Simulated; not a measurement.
# MnNi3 (Pm-3m): notebook

The runs below take MnNi3 through single point, with PBEsol.

Program: an electronic-structure code. These are calculated values, not measurements. Logs are shortened: lines on timing, memory, paths and dates and some standing lists are left out, and cuts for length are marked.

## (1) The structure

Symmetry: Pm-3m, No. 221, cubic system. The conventional cell has a = 3.593 Å, b = 3.593 Å, c = 3.593 Å, α = 90.00°, β = 90.00°, γ = 90.00°. Ni (site symmetry 4/mmm) is surrounded by 8 Ni at 2.54 Å and 4 Mn at 2.54 Å. Mn (site symmetry m-3m) has 12 Ni at 2.54 Å as nearest neighbours.

## (2) Single point, PBEsol

File input.yaml:

```yaml
crystal:
  lattice:
    - [3.593, 0.0, 0.0]
    - [0.0, 3.593, 0.0]
    - [0.0, 0.0, 3.593]
  atoms:
    - { symbol: Ni, position: [0.5, 0.5, 0.0] }
    - { symbol: Ni, position: [0.5, 0.0, 0.5] }
    - { symbol: Ni, position: [0.0, 0.5, 0.5] }
    - { symbol: Mn, position: [0.0, 0.0, 0.0] }
hamiltonian:
  xc: pbesol
  pseudopotentials: { kind: paw }
kpoints:
  mp_grid: { grid: [7, 7, 7] }
scf:
  occupations: { method: fermi_dirac, width: 0.05 }
output:
  forces: true
  stress: true
  eigenvalues: true
```

Potentials or basis: built-in PAW.

Started as:

```console
$ dft run input.yaml --threads 2 --pin off --max-ram 5632MiB --backend cpu --events-out ev --progress --plain --runs-dir out
```

What it wrote:

```text
Warning: RAYON_NUM_THREADS=2 ignored (pool sized by the plan → 2); use --threads N
Engine: dft, aarch64-unknown-linux-gnu
Pseudopotentials: kind: paw
Pseudopotential: Ni, paw, valence charge 18, recommended cutoff 420 eV (normal), Ni.paw
Pseudopotential: Mn, paw, valence charge 15, recommended cutoff 420 eV (normal), Mn.paw
Functional definition: PBEsol
  exchange = pbesol_x
  correlation = pbesol_c
Crystal: 4 atoms, lattice volume = 46.384 Å³
Basis set: ecut = 420 eV, 925 PW (Γ), exchange–correlation on 50×50×50 points (8 copies of the dense FFT grid, shifted against one another)
Bands: 42, of which v1, the nominal top of the filled ones, is band 35 counted from 1 (34 counted from 0)
Symmetry: 48 space group operations
Space group: Pm-3m (ITA 221), of the structure as read, at distance tolerance 3.6e-5 Å
k-points: 20 of 343
Non-local potential: Ni, projectors of the file, l = 0: 3, l = 1: 2, l = 2: 3, l = 3: 1
Non-local potential: Mn, projectors of the file, l = 0: 3, l = 1: 2, l = 2: 3, l = 3: 1
PAW form: soft (Blöchl's): semilocal exchange-correlation on the pseudo side does not see the compensation charge
PAW frozen core: Ni, regenerated for the run's functional, and the local potential with it (the file was generated under x = pbe(κ = 0.804, μ = 0.2195149727645171), c = pbe(β = 0.06672455060314922))
PAW frozen core: Mn, regenerated for the run's functional, and the local potential with it (the file was generated under x = pbe(κ = 0.804, μ = 0.2195149727645171), c = pbe(β = 0.06672455060314922))
PAW one-centre angular grid: Ni, 590 points (default); XC on 64 Gauss nodes
PAW one-centre angular grid: Mn, 590 points (default); XC on 64 Gauss nodes
Initial density: superposition of atomic densities (neutral atoms: chi_scale 0, normalization atom), corrected by the library's trained network
Initial wavefunctions: pseudopotential atomic-orbital guess
Functional: x = pbesol(κ = 0.804, μ = 0.12345679012345678), c = pbesol(β = 0.046)
SCF iter   1: F=—  HF=-21282.848057 eV  |F-HF|=—  |Δ(HF+E_count)|=         —  Δρ=2.54e-2  dr2=1.66e-1  ethr=1.77e-3  ⟨swp⟩=5.5  Hψ=2624  notcnv=0  defer=2
preconditioner: auto → Kerker (q_TF=auto, 2.915 Å⁻¹)  [metal: Δε(μ)=0.017 eV  Ē_g=5.635 eV  σ=0.050 eV  W_gap=0.08  n_scr=18 (ndim 8)  ℏωp=33.2 eV  f_vac=0.000  D(μ)=11.48/eV (n_scr^D=250)]
SCF iter   2: F=—  HF=-21282.821584 eV  |F-HF|=—  |Δ(HF+E_count)|=   2.65e-2  Δρ=5.41e-3  dr2=7.94e-3  ethr=2.41e-4  ⟨swp⟩=2.9  Hψ=1735  notcnv=0  defer=6
SCF iter   3: F=—  HF=-21282.820051 eV  |F-HF|=—  |Δ(HF+E_count)|=   1.53e-3  Δρ=1.72e-3  dr2=9.20e-4  ethr=1.15e-5  ⟨swp⟩=1.4  Hψ=926  notcnv=0  defer=6
SCF iter   4: F=—  HF=-21282.819825 eV  |F-HF|=—  |Δ(HF+E_count)|=   2.26e-4  Δρ=2.79e-4  dr2=1.32e-5  ethr=1.33e-6  ⟨swp⟩=2.1  Hψ=1224  notcnv=0  defer=6
SCF iter   5: F=—  HF=-21282.819864 eV  |F-HF|=—  |Δ(HF+E_count)|=   3.87e-5  Δρ=1.12e-4  dr2=2.19e-6  ethr=1.91e-8  ⟨swp⟩=2.1  Hψ=1495  notcnv=0  defer=6
SCF iter   6: F=—  HF=-21282.819863 eV  |F-HF|=—  |Δ(HF+E_count)|=   3.36e-7  Δρ=2.46e-5  dr2=3.18e-7  ethr=3.17e-9  ⟨swp⟩=2.5  Hψ=1252  notcnv=0  defer=6
SCF iter   7: F=-21282.819863 eV  HF=-21282.819863 eV  |F-HF|=2.92e-8  |Δ(HF+E_count)|=   7.60e-8  Δρ=1.01e-5  dr2=5.31e-8  ethr=1.45e-10  ⟨swp⟩=6.5  Hψ=3386  notcnv=0
SCF 1 converged in 7 iterations: F = -21282.819863 eV  dr2 = 5.31e-8
SCF converged after 7 iterations
Free energy (F): -21282.819863 eV
Harris-Foulkes:  -21282.819863 eV  (|F-HF|=2.92e-8)
Internal energy: -21282.725060 eV  (E = F + TS)
E sigma→0 (E₀):  -21282.772461 eV
Entropy (-TS):   -0.094804 eV (-23.701 meV/atom)
Fermi energy:    17.149407 eV
--- Per-component energies (eV) ---
  E_band       = -1106.327841
  E_kinetic    = 1149.141854
  E_local      = -12326.422353  (includes V_loc(G=0)·N_el)
  E_nonlocal   = 2147.177687
  E_hartree    = 5128.053834
  E_xc         = -365.269823
  E_vxc        = -471.708449  (∫ρ·V_xc dr)
  E_paw        = -6050.412584  (= ΣΔE_a)
  E_vpaw       = -1860.638042  (= ΣTr[D̂ρ^β])
  E_aug_tail   = 0.001303  (compensation charges beyond the density's cutoff)
  E_ewald      = -10965.756493
  E_core_change = 0.761517  (= ΣΔE_core)
  E_smearing   = -0.094804  (= −TS)
  E_closure    = 0.000000  (closes the sum)
  Σ components = -21282.819863   (vs F -21282.819863, Δ=0.00e0)
--- Forces (eV/Å), atoms counted from 1 ---
  atom   1  Ni     0.00000000     0.00000000     0.00000000
  atom   2  Ni     0.00000000    -0.00000000     0.00000000
  atom   3  Ni     0.00000000    -0.00000000    -0.00000000
  atom   4  Mn    -0.00000000     0.00000000    -0.00000000
  max |Σ_I F_I| component: 2.00e-28 eV/Å
--- Stress (GPa, compression-positive) ---
      -22.156384       0.000000       0.000000
       -0.000000     -22.156384       0.000000
        0.000000       0.000000     -22.156384
  P = ⅓ Tr σ = -22.1564 GPa (-221.564 kbar)
--- Band table (eV; the first three rows and the last of 20) ---
  k-point 0: bands = ["-85.8216", "-85.7959", "-85.7959", "-61.8110", "-46.4095", "-46.4095", "-46.4095", "-46.3681", "-46.3681", "-46.3681", "-46.2363", "-46.2363", "-46.2363", "-30.6813", "-30.6813", "-30.6813", "8.4527", "12.7612", "12.7612", "12.9681", "13.4251", "13.4251", "13.4251", "15.2292", "15.2292", "15.2292", "16.2740", "16.2740", "16.7211", "16.9813", "16.9813", "16.9813", "17.6009", "17.6009", "17.9885", "17.9885", "17.9885", "19.4964", "19.4964", "19.4964", "26.2628", "26.2628"]
  k-point 1: bands = ["-85.8204", "-85.7970", "-85.7959", "-61.8109", "-46.4067", "-46.4067", "-46.4057", "-46.3690", "-46.3690", "-46.3684", "-46.2404", "-46.2381", "-46.2381", "-30.6830", "-30.6814", "-30.6814", "8.7099", "12.7971", "12.9047", "13.0673", "13.5079", "13.5142", "13.5142", "15.1347", "15.2945", "15.2945", "16.1827", "16.2985", "16.5884", "16.5884", "16.6343", "16.9815", "17.4278", "17.5249", "17.5770", "17.5770", "17.9830", "18.4974", "20.3781", "20.3781", "26.3140", "26.5514"]
  k-point 2: bands = ["-85.8174", "-85.8000", "-85.7959", "-61.8109", "-46.3996", "-46.3996", "-46.3963", "-46.3718", "-46.3718", "-46.3689", "-46.2505", "-46.2423", "-46.2423", "-30.6866", "-30.6817", "-30.6817", "9.4575", "12.6601", "13.2777", "13.3732", "13.7427", "13.7831", "13.7831", "14.8730", "15.4216", "15.4216", "15.8184", "15.8184", "15.9280", "16.3211", "16.4127", "16.4911", "16.9820", "17.0989", "17.0989", "17.3579", "17.4813", "17.9713", "21.9785", "21.9785", "26.4947", "26.6638"]
  k-point 19: bands = ["-85.8052", "-85.8039", "-85.8039", "-61.8102", "-46.4268", "-46.4261", "-46.4261", "-46.3565", "-46.3300", "-46.3300", "-46.3293", "-46.2128", "-46.2128", "-30.6867", "-30.6864", "-30.6864", "12.5425", "12.7359", "12.7359", "12.9509", "14.9786", "14.9786", "15.0984", "15.1278", "15.2815", "15.2815", "15.3790", "15.3790", "16.0443", "16.0544", "16.0544", "16.4172", "16.7864", "17.1603", "17.1603", "17.5242", "17.5242", "18.1586", "18.1586", "18.2297", "23.1492", "23.1492"]
```

It took 1.4 s on 2 threads of Arm Neoverse V2, shared host; peak memory 0.34 GiB.

Results:

```yaml
Free_energy: -21282.8199 eV
Pressure: -22.2 GPa
Band_gap_on_the_k_mesh: none (metal or under the smearing width)
```

Levels at points of the mesh, in eV from the Fermi level:
| k point | band 32 | band 33 | band 34 | band 35 | band 36 | band 37 | band 38 | band 39 |
| --- | --- | --- | --- | --- | --- | --- | --- | --- |
| (0.00, 0.00, 0.00) | -0.17 | 0.45 | 0.45 | 0.84 | 0.84 | 0.84 | 2.35 | 2.35 |

Caveat: the run has no spin polarisation; the PAW data sets come from PBE, with cores solved anew for the run's functional, which leaves a small shift of forces and pressure. Spin polarisation is off, so any magnetic state and its effect on volume and gap are missing.

## (3) Single point, PBEsol, collinear spin, ferromagnetic start

File input.yaml:

```yaml
crystal:
  lattice:
    - [3.593, 0.0, 0.0]
    - [0.0, 3.593, 0.0]
    - [0.0, 0.0, 3.593]
  atoms:
    - { symbol: Ni, position: [0.5, 0.5, 0.0], spin: 1.0 }
    - { symbol: Ni, position: [0.5, 0.0, 0.5], spin: 1.0 }
    - { symbol: Ni, position: [0.0, 0.5, 0.5], spin: 1.0 }
    - { symbol: Mn, position: [0.0, 0.0, 0.0], spin: 4.0 }
hamiltonian:
  xc: pbesol
  pseudopotentials: { kind: paw }
magnetization:
  spin_polarized: true
kpoints:
  mp_grid: { grid: [7, 7, 7] }
scf:
  occupations: { method: fermi_dirac, width: 0.05 }
output:
  forces: true
  stress: true
  eigenvalues: true
```

Potentials or basis: built-in PAW.

Started as:

```console
$ dft run input.yaml --threads 2 --pin off --max-ram 5632MiB --backend cpu --events-out ev --progress --plain --runs-dir out
```

What it wrote:

```text
Warning: RAYON_NUM_THREADS=2 ignored (pool sized by the plan → 2); use --threads N
Engine: dft, aarch64-unknown-linux-gnu
Pseudopotentials: kind: paw
Pseudopotential: Ni, paw, valence charge 18, recommended cutoff 420 eV (normal), Ni.paw
Pseudopotential: Mn, paw, valence charge 15, recommended cutoff 420 eV (normal), Mn.paw
Functional definition: PBEsol
  exchange = pbesol_x
  correlation = pbesol_c
Crystal: 4 atoms, lattice volume = 46.384 Å³
Basis set: ecut = 420 eV, 925 PW (Γ), exchange–correlation on 50×50×50 points (8 copies of the dense FFT grid, shifted against one another)
Bands: 46, of which v1, the nominal top of the filled ones, is band 35 counted from 1 (34 counted from 0)
Symmetry: 48 space group operations
Space group: Pm-3m (ITA 221), of the structure as read, at distance tolerance 3.6e-5 Å
Magnetic group: BNS 221.92 (UNI 1594), of the structure as read, at distance tolerance 3.6e-5 Å
k-points: 20 of 343
Non-local potential: Ni, projectors of the file, l = 0: 3, l = 1: 2, l = 2: 3, l = 3: 1
Non-local potential: Mn, projectors of the file, l = 0: 3, l = 1: 2, l = 2: 3, l = 3: 1
PAW form: soft (Blöchl's): semilocal exchange-correlation on the pseudo side does not see the compensation charge
PAW frozen core: Ni, regenerated for the run's functional, and the local potential with it (the file was generated under x = pbe(κ = 0.804, μ = 0.2195149727645171), c = pbe(β = 0.06672455060314922))
PAW frozen core: Mn, regenerated for the run's functional, and the local potential with it (the file was generated under x = pbe(κ = 0.804, μ = 0.2195149727645171), c = pbe(β = 0.06672455060314922))
PAW one-centre angular grid: Ni, 590 points (default); XC on 64 Gauss nodes
PAW one-centre angular grid: Mn, 590 points (default); XC on 64 Gauss nodes
Initial density: superposition of atomic densities (chi_scale 0.1, normalization cell)
Starting moments: Σ|m| = 7 μB on 4 of 4 sites
Initial wavefunctions: pseudopotential atomic-orbital guess
Functional: x = pbesol(κ = 0.804, μ = 0.12345679012345678), c = pbesol(β = 0.046)
[... 22 lines left out ...]
Per-site moments (μB) at R_I (Å): [(0.5570419873067132, 1.048011799231347), (0.5570419873067135, 1.048011799231347), (0.5570419873067136, 1.048011799231347), (3.173448222985279, 1.048011799231347)]
Free energy (F): -21283.899163 eV
Harris-Foulkes:  -21283.899163 eV  (|F-HF|=2.29e-8)
Internal energy: -21283.869466 eV  (E = F + TS)
E sigma→0 (E₀):  -21283.884314 eV
Entropy (-TS):   -0.029697 eV (-7.424 meV/atom)
Fermi energy:    17.052972 eV
--- Per-component energies (eV) ---
  E_band       = -1099.679553
  E_kinetic    = 1149.203435
  E_local      = -12339.117698  (includes V_loc(G=0)·N_el)
  E_nonlocal   = 2153.681391
  E_hartree    = 5138.102822
  E_xc         = -365.250280
  E_vxc        = -471.660347  (∫ρ·V_xc dr)
  E_paw        = -6055.495482  (= ΣΔE_a)
  E_vpaw       = -1868.001174  (= ΣTr[D̂ρ^β])
  E_aug_tail   = 0.001322  (compensation charges beyond the density's cutoff)
  E_ewald      = -10965.756493
  E_core_change = 0.761517  (= ΣΔE_core)
  E_smearing   = -0.029697  (= −TS)
  E_closure    = -0.000000  (closes the sum)
  Σ components = -21283.899163   (vs F -21283.899163, Δ=0.00e0)
--- Forces (eV/Å), atoms counted from 1 ---
  atom   1  Ni     0.00000000    -0.00000000     0.00000000
  atom   2  Ni     0.00000000    -0.00000000     0.00000000
  atom   3  Ni     0.00000000     0.00000000     0.00000000
  atom   4  Mn    -0.00000000     0.00000000     0.00000000
  max |Σ_I F_I| component: 1.44e-28 eV/Å
--- Stress (GPa, compression-positive) ---
      -13.036454       0.000000       0.000000
        0.000000     -13.036454       0.000000
        0.000000       0.000000     -13.036454
  P = ⅓ Tr σ = -13.0365 GPa (-130.365 kbar)
--- Band table (eV; the first three rows and the last of 40) ---
  k-point 0 ↑: bands = ["-86.0489", "-86.0235", "-86.0235", "-63.1527", "-46.6203", "-46.6203", "-46.6203", "-46.5557", "-46.5557", "-46.5557", "-46.5001", "-46.5001", "-46.5001", "-32.0132", "-32.0132", "-32.0132", "8.3982", "12.3599", "12.3599", "12.9212", "13.0812", "13.0812", "13.0812", "14.8869", "14.8869", "14.8869", "15.9977", "15.9977", "16.4875", "16.6548", "16.6548", "16.6548", "16.8593", "16.8593", "17.1931", "17.1931", "17.1931", "19.4422", "19.4422", "19.4422", "25.9808", "25.9808", "26.4981", "30.7818", "30.7818", "30.7818"]
  k-point 1 ↑: bands = ["-86.0478", "-86.0246", "-86.0235", "-63.1527", "-46.6170", "-46.6170", "-46.6148", "-46.5566", "-46.5566", "-46.5559", "-46.5059", "-46.5025", "-46.5025", "-32.0147", "-32.0133", "-32.0133", "8.6554", "12.4253", "12.4920", "13.0121", "13.1633", "13.1722", "13.1722", "14.7900", "14.9620", "14.9620", "15.9082", "16.0324", "16.2640", "16.2640", "16.4013", "16.6550", "16.7414", "16.7874", "16.8716", "16.8716", "17.1923", "18.3147", "20.2280", "20.2280", "26.0412", "26.3273", "27.7665", "29.9489", "29.9489", "30.0112"]
  k-point 2 ↑: bands = ["-86.0447", "-86.0276", "-86.0235", "-63.1526", "-46.6085", "-46.6085", "-46.5995", "-46.5595", "-46.5595", "-46.5564", "-46.5220", "-46.5080", "-46.5080", "-32.0181", "-32.0135", "-32.0135", "9.4019", "12.4077", "12.8302", "13.2822", "13.3969", "13.4472", "13.4472", "14.5230", "15.1824", "15.1824", "15.3983", "15.3983", "15.6681", "16.1244", "16.1449", "16.3753", "16.4470", "16.4470", "16.5793", "16.6302", "16.6554", "17.1905", "21.7903", "21.7903", "26.2492", "26.4909", "27.8767", "27.8767", "28.6237", "29.5610"]
  k-point 19 ↓: bands = ["-85.2994", "-85.2981", "-85.2981", "-59.6498", "-45.9168", "-45.9150", "-45.9150", "-45.9086", "-45.8166", "-45.8166", "-45.8158", "-45.7630", "-45.7630", "-28.5863", "-28.5860", "-28.5860", "12.8930", "13.1382", "13.1382", "13.2837", "15.4099", "15.4099", "15.5078", "15.5350", "15.7418", "15.7418", "15.9515", "15.9515", "16.2092", "16.4440", "16.4440", "16.8083", "17.2906", "17.7787", "17.7787", "18.6327", "18.6327", "19.1565", "19.5360", "19.5360", "23.8409", "23.8409", "24.1232", "24.9493", "37.1763", "37.1763"]
```

It took 6.1 s on 2 threads of Arm Neoverse V2, shared host; peak memory 0.43 GiB.

Results:

- Free energy: -21283.8992 eV
- Pressure: -13.0 GPa
- Band gap on the k mesh: none (metal or under the smearing width)
- Net moment: 4.81 μB per cell
- Absolute moment: 5.23 μB per cell
- Site moments: Ni +0.56; Mn +3.17 μB

Caveat: the PAW data sets come from PBE, with cores solved anew for the run's functional, which leaves a small shift of forces and pressure.

## (4) Single point, PBEsol, collinear spin, antiferromagnetic start

Edit input.yaml of step 3 so:

```diff
@@ -7,5 +7,5 @@
     - { symbol: Ni, position: [0.5, 0.5, 0.0], spin: 1.0 }
-    - { symbol: Ni, position: [0.5, 0.0, 0.5], spin: 1.0 }
+    - { symbol: Ni, position: [0.5, 0.0, 0.5], spin: -1.0 }
     - { symbol: Ni, position: [0.0, 0.5, 0.5], spin: 1.0 }
-    - { symbol: Mn, position: [0.0, 0.0, 0.0], spin: 4.0 }
+    - { symbol: Mn, position: [0.0, 0.0, 0.0], spin: -4.0 }
 hamiltonian:
```

Started as:

```console
$ dft run input.yaml --threads 2 --pin off --max-ram 5632MiB --backend cpu --events-out ev --progress --plain --runs-dir out
```

It took 15 s on 2 threads of Arm Neoverse V2, shared host; peak memory 0.51 GiB.

It converged, with:

```yaml
Free_energy: -21283.8992 eV
Pressure: -13.0 GPa
Band_gap_on_the_k_mesh: none (metal or under the smearing width)
Net_moment: -4.81 μB per cell
Absolute_moment: 5.23 μB per cell
Site_moments: Ni -0.56; Mn -3.17 μB
```

Levels at points of the mesh, in eV from the Fermi level:
Spin up:
```tsv
k point	band 28	band 29	band 30	band 31	band 32	band 33	band 34	band 35	band 36	band 37
(0.00, 0.00, 0.00)	-0.36	0.18	0.43	0.43	0.43	1.94	1.94	2.46	2.46	2.46
```
Spin down:
```csv
k point,band 33,band 34,band 35,band 36,band 37,band 38,band 39,band 40,band 41,band 42
"(0.00, 0.00, 0.00)",-0.19,-0.19,0.14,0.14,0.14,2.39,2.39,2.39,8.93,8.93
```

Caveat: the PAW data sets come from PBE, with cores solved anew for the run's functional, which leaves a small shift of forces and pressure; the starting moments weren't kept.

## (5) Single point, PBEsol, collinear spin, ferrimagnetic start

Edit input.yaml of step 4 so:

```diff
@@ -7,5 +7,5 @@
     - { symbol: Ni, position: [0.5, 0.5, 0.0], spin: 1.0 }
-    - { symbol: Ni, position: [0.5, 0.0, 0.5], spin: -1.0 }
+    - { symbol: Ni, position: [0.5, 0.0, 0.5], spin: -0.5 }
     - { symbol: Ni, position: [0.0, 0.5, 0.5], spin: 1.0 }
-    - { symbol: Mn, position: [0.0, 0.0, 0.0], spin: -4.0 }
+    - { symbol: Mn, position: [0.0, 0.0, 0.0], spin: -2.0 }
 hamiltonian:
```

Potentials or basis: built-in PAW.

Started as:

```console
$ dft run input.yaml --threads 2 --pin off --max-ram 5632MiB --backend cpu --events-out ev --progress --plain --runs-dir out
```

What it wrote:

```text
[... 85 lines left out ...]
  k-point 1 ↑: bands = ["-85.3149", "-85.2910", "-85.2899", "-59.6506", "-45.9074", "-45.9074", "-45.9056", "-45.8565", "-45.8565", "-45.8558", "-45.7796", "-45.7765", "-45.7765", "-28.5818", "-28.5800", "-28.5800", "8.7940", "13.2224", "13.3568", "13.4195", "13.9948", "13.9966", "13.9966", "15.6642", "15.7997", "15.7997", "16.5937", "16.7015", "17.0651", "17.0651", "17.1417", "17.4865", "18.2206", "18.8162", "18.8162", "18.9143", "19.3254", "19.4982", "20.7844", "20.7844", "26.8832", "26.9949", "28.3697", "30.1127", "30.1894"]
  k-point 2 ↑: bands = ["-85.3118", "-85.2941", "-85.2899", "-59.6505", "-45.8990", "-45.8989", "-45.8920", "-45.8594", "-45.8594", "-45.8563", "-45.7940", "-45.7819", "-45.7819", "-28.5861", "-28.5803", "-28.5803", "9.5434", "12.9662", "13.6643", "13.8267", "14.2251", "14.2486", "14.2486", "15.4129", "15.8217", "15.8217", "16.3268", "16.3734", "16.3734", "16.6970", "16.7405", "16.9048", "17.4869", "18.3382", "18.3382", "18.7359", "19.0918", "19.4732", "22.3848", "22.3848", "26.9748", "27.0167", "28.3036", "28.3036", "28.9103"]
  k-point 39 ↓: bands = ["-86.0327", "-86.0314", "-86.0314", "-63.1520", "-46.6425", "-46.6134", "-46.6131", "-46.6131", "-46.5182", "-46.5182", "-46.5171", "-46.5005", "-46.5005", "-32.0182", "-32.0179", "-32.0179", "12.2583", "12.4079", "12.4079", "12.8236", "14.7141", "14.7141", "14.8581", "14.8581", "14.8672", "14.8701", "15.0040", "15.0040", "15.7983", "15.7983", "15.9044", "16.1418", "16.4987", "16.6412", "16.6412", "16.8766", "16.8766", "17.7229", "17.7229", "17.8711", "22.8249", "22.8249", "23.1906", "24.0405", "37.0542"]
```

Wall time 13 s (2 threads of Arm Neoverse V2, shared host); peak memory 0.51 GiB.

Results:

```yaml
Free_energy: -21283.8992 eV
Pressure: -13.0 GPa
Band_gap_on_the_k_mesh: none (metal or under the smearing width)
Net_moment: -4.81 μB per cell
Absolute_moment: 5.23 μB per cell
Site_moments: Ni -0.56; Mn -3.17 μB
```

Levels at points of the mesh, in eV from the Fermi level:
Spin up:
```tsv
k point	band 28	band 29	band 30	band 31	band 32	band 33	band 34	band 35	band 36	band 37
(0.00, 0.00, 0.00)	-0.36	0.18	0.43	0.43	0.43	1.94	1.94	2.46	2.46	2.46
```
Spin down:
| k point | band 33 | band 34 | band 35 | band 36 | band 37 | band 38 | band 39 | band 40 | band 41 | band 42 |
| --- | --- | --- | --- | --- | --- | --- | --- | --- | --- | --- |
| (0.00, 0.00, 0.00) | -0.19 | -0.19 | 0.14 | 0.14 | 0.14 | 2.39 | 2.39 | 2.39 | 8.93 | 8.93 |

Caveat: the PAW data sets come from PBE, with cores solved anew for the run's functional, which leaves a small shift of forces and pressure; the starting moments weren't kept.

(Continued in part 2 of 2.)
